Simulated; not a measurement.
# Gd on a Mg site in MgO, calculated

Level of theory: PBEsol, collinear spin, scalar-relativistic; plane waves to 420 eV (PAW set soft_2), k-mesh 2×2×2 shifted by half a step.

The relaxed host crystal (Kohn–Sham gap 4.62 eV over the whole zone):

```
Mg O
1.0
     0.00000    2.10702    2.10702
     2.10702    0.00000    2.10702
     2.10702    2.10702    0.00000
Mg O
1 1
Direct
  0.00000 0.00000 0.00000
  0.50000 0.50000 0.50000
```

Supercell of 32 atoms, rows of the matrix [[1,-3,1],[1,1,1],[-3,1,1]] times the cell vectors; Gd on a Mg site at (0.000, 0.000, 0.000) in fractions of the cell above. Atoms are relaxed at the host's cell; charged cells sit in a uniform background.

Distances from the Gd atom (Å), by shell of the perfect crystal:

```
shell  perfect crystal  charge +1  charge 0
  6 O             2.11       2.21      2.23
```

```tsv
charge	moment of the cell (μB)	moment on Gd (μB)	4f electrons on Gd	gap of the cell on the mesh (eV)	carriers
+1	7.00	6.72	7.2	4.14	none in the bands
0	7.25	6.38	7.5	0.00	in a band of the host or near its edge
```

On this mesh the host's own supercell has a gap of 6.07 eV.

The moment on Gd matches Gd3+ (4f7) at charge +1. At charge 0 the 4f count on Gd is 0.3 higher than at +1: part of the added electron fills a 4f level at the band edge, which lies too low without a U, and no level is taken from that state.

No formation energy is given, since the neutral cell holds a carrier in a band.

Relaxed cell at charge +1:

```
MgO Gd_Mg charge 1
1.0
    -4.2140    4.2140   -4.2140
     4.2140    4.2140    4.2140
     4.2140   -4.2140   -4.2140
Gd Mg O
1 15 16
Direct
  0.2500 0.7500 0.0000
  0.9943 0.0057 0.0000
  0.5057 0.7500 0.7443
  0.7500 0.2500 0.0000
  0.2500 0.0057 0.7443
  0.5057 0.4943 0.0000
  0.9943 0.2387 0.7443
  0.7500 0.7500 0.5000
  0.5057 0.0057 0.5113
  0.7387 0.4943 0.7443
  0.9943 0.7500 0.2557
  0.2500 0.2500 0.5000
  0.9943 0.4943 0.4887
  0.7613 0.0057 0.2557
  0.5057 0.2613 0.2557
  0.2500 0.4943 0.2557
  0.2500 0.4882 0.7382
  0.9882 0.7500 0.7382
  0.5000 0.5000 0.5000
  0.7500 0.0000 0.7500
  0.2500 0.7500 0.5000
  0.5000 0.2500 0.7500
  0.0000 0.0000 0.5000
  0.7500 0.5000 0.2500
  0.5118 0.7500 0.2618
  0.7500 0.2500 0.5000
  0.9882 0.4882 0.0000
  0.2500 0.0118 0.2618
  0.0000 0.2500 0.2500
  0.7500 0.7500 0.0000
  0.5118 0.0118 0.0000
  0.2500 0.2500 0.0000
```

Caveats: open f or d shells may hold a state above the lowest; at charge +1: Gd without a U keeps its half-filled shell, but its 4f levels lie too near the Fermi level; at charge 0: part of an electron has entered Gd's empty 4f levels, which lie too low without a U; semilocal functionals make gaps too small, which shifts levels too; small supercell, so energies and levels can be off by tenths of an eV; the atoms kept the symmetry of the start, so a distorted state could lie lower.

Cost: 6 of the runs behind this took 0.63 to 24 s of wall time each (median 2.8 s), on 8 threads of Arm Neoverse V1. Of these: PBEsol single point (32 atoms), 1.4 s; PBEsol cell relaxation (2 atoms), 1.5 s; PBEsol phonon run, 4 s; PBEsol relaxation (2 runs, 32 atoms), 14 to 24 s each. Launch command: `dft run input.yaml --threads 8 --pin off --max-ram 16384MiB --backend cpu --events-out ev --progress --plain --runs-dir out`. Each time covers all that its run computed. The machines were shared, so the times are rough. The program was a development build.
